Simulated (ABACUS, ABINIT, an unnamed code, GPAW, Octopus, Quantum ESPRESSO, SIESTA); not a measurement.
# ZrSeS: 7 runs at one level of theory

```xyz
3
Lattice="3.7500 0.0000 0.0000 -1.8750 3.2476 0.0000 0.0000 0.0000 6.2348" Properties=species:S:1:pos:R:3 pbc="T T T"
Zr    0.0000    0.0000    0.0780
Se    1.8750    1.0825    4.6972
S     0.0000    2.1651    1.4596
```

The cell comes from a database or a generator and needn't be the stable form of this composition.

Alike in all runs: task single point; functional PBEsol; k mesh 8 × 8 × 5; occupations fermi-dirac, width 0.05 eV; no spin polarisation; no spin-orbit coupling. Pressure is positive in compression and, in plane waves, holds the error of the finite cutoff.

```csv
program and potentials,plane-wave cutoff (eV),notes,pressure (GPa),largest force (eV/Å)
"ABACUS, PseudoDojo NC SR 0.4.1 PBEsol standard, plane waves",1184,11.33 valence electrons an atom on average,?,?
"SIESTA, files PseudoDojo sr-pbesol-0.4.1-standard, DZP (energy shift 0.003 Ry; two zetas on semicore shells)",-,atomic basis; 11.33 valence electrons an atom on average,-1.30,0.301
"ABINIT, PseudoDojo NC SR PBEsol v0.4.1 standard",1170,11.33 valence electrons an atom on average,-2.41,0.171
"Quantum ESPRESSO, GBRV 1.5 PBEsol",612,8 valence electrons an atom on average,-2.49,0.184
"GPAW, PAW data sets generated for this functional",600,8 valence electrons an atom on average,-2.67,0.198
"unnamed code, all-electron LAPW, scalar-relativistic",-,-,-2.43,0.176
"Octopus, pseudodojo_pbesol (PseudoDojo 0.4, PBEsol)",-,11.33 valence electrons an atom on average,-,0.172
```

Question: Estimate from the other rows what the run with ABACUS, PseudoDojo NC SR 0.4.1 PBEsol standard, plane waves gave.

Answer: Pressure -2.42 GPa; largest force 0.164 eV/Å. The other rows, which needn't bracket it: pressure -2.67 to -1.30; largest force 0.171 to 0.301.

Time and hardware (inputs of 3 atoms): PBEsol single point in the unnamed code, 20 s on 2 threads. The hosts were shared with other jobs. The unnamed code was a development build. Quantum ESPRESSO was version 7.5.
